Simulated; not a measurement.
## NbRu: strain energy, fitted

NbRu, Pm-3m, a = 3.159 Å. The structure is a COD entry; whether it is the stable form wasn't checked. The program: r2SCAN, PAW, 500 eV, Γ-centred 16×16×16 mesh on 2 atoms, Gaussian smearing 0.10 eV; no spin polarisation. Series: strain along c alone, the other axes held, atoms fixed by symmetry; x is the strain in per cent. y is the free energy over the unstrained cell, V0 = 15.758 Å³/atom.

| x (%) | y (meV/atom) |
| --- | --- |
| -6.0 | ? |
| -4.0 | 16.17 |
| -2.0 | 3.23 |
| 0.0 | 0.00 |
| 2.0 | 1.76 |
| 4.0 | 8.41 |
| 6.0 | 21.62 |

Problem. Fit y = c2 x² + c3 x³ to the other rows, turn c2 into a modulus, and predict the missing energy.

Solution. Least squares on the rows shown. y = 0.81463 x² − 0.039528 x³. In eV per unit strain² c2 is 8.146; this is C33 with relaxed ions (E = ½ C33 V0 ε²): 2 × 8.146 × 160.2 / (15.758) = 166 GPa. With a term in x⁴ added, the coefficient of x² becomes 0.6036, 26 % less, which shows how far this figure hangs on the form. At x = -6.0 the fit asked for gives 37.86 meV/atom. The run gave 42.73 meV/atom, so the fit is 4.87 meV/atom too low, 11 % of the span of the series, against an rms of 1.18 meV/atom on the fitted rows. The row lies outside the fitted range. With a term in x⁴ added, a fit to the same known rows predicts 48.15 meV/atom, which misses by about as much or more on the other side: the known rows don't fix the higher terms.

Run times: 6 of the runs behind this (r2SCAN single point; inputs of 2 atoms) took 8.5 to 30 s of wall time each (median 22 s), on one thread of Arm Neoverse V2. Launch command: `dft run input.yaml --threads 1 --pin off --max-ram 2560MiB --backend cpu --events-out ev --progress --plain --runs-dir out`. The hosts were shared, and the program was a development build.
